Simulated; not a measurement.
MnSe under changes of volume

One of the cells (24.642 Å³/atom); the others are scaled copies at fixed shape and fractional positions:

```
CELL_PARAMETERS angstrom
0.00000 2.91000 2.91000
2.91000 0.00000 2.91000
2.91000 2.91000 0.00000
ATOMIC_POSITIONS crystal
Se 0.75000 0.75000 0.75000
Mn 0.00000 0.00000 0.00000
```

- Program: an electronic-structure code
- Functional: PBEsol
- Potentials or basis: built-in PAW
- Cutoff: 420 eV (not typed: the program's choice for these potentials)
- k mesh: 8 × 8 × 8
- Occupations: fermi-dirac, width 0.05 eV
- Spin: collinear spin, ferromagnetic start
- Starting moments: [0.0, 4.0] μB

| volume (Å³/atom) | energy over the lowest point (meV/atom) | pressure (GPa) | moment (μB per cell) |
| --- | --- | --- | --- |
| 23.164 | 10.63 | 2.3 | 4.71 |
| 23.656 | ? | ? | ? |
| 24.149 | 0.80 | 0.6 | 4.84 |
| 24.642 | 0.00 | -0.3 | 4.87 |
| 25.135 | 2.27 | -1.2 | 4.90 |
| 25.628 | 6.83 | -1.9 | 4.94 |
| 26.121 | 13.35 | -2.6 | 4.97 |

Q: What does the run at 23.656 Å³/atom give?

A: Energy over the lowest point 4.55 meV/atom; pressure 1.5 GPa; moment 4.79 μB per cell.

Worked out: A Birch-Murnaghan fit of order 3 (a polynomial in V^(-2/3)) to the other rows has its minimum at 24.49 Å³/atom with B0 = V·E''(V) = 44 GPa and B' = 3.7. It gives 4.09 meV/atom at 23.656 Å³/atom, against the run's 4.55, and -dE/dV = 1.6 GPa, against 1.5. A parabola through the other rows of the moment, of slope 0.114 μB per Å³/atom there, gives 4.77 μB, against the run's 4.79.

Energies are extrapolated to zero smearing.

Caveats: a cell with one magnetic atom can't hold antiferromagnetic order, which such compounds often take; the PAW data sets come from PBE, with cores solved anew for the run's functional, which leaves a small shift of forces and pressure.

Run times: 7 timed runs behind this (PBEsol single point; inputs of 2 atoms) took 4.5 to 5.2 s of wall time each (median 4.7 s), on 2 threads of Arm Neoverse V1. Launch command: `dft run input.yaml --threads 2 --pin off --max-ram 5632MiB --backend cpu --events-out ev --progress --plain --runs-dir out`. The hosts were shared, so the times are rough. The program was a development build.
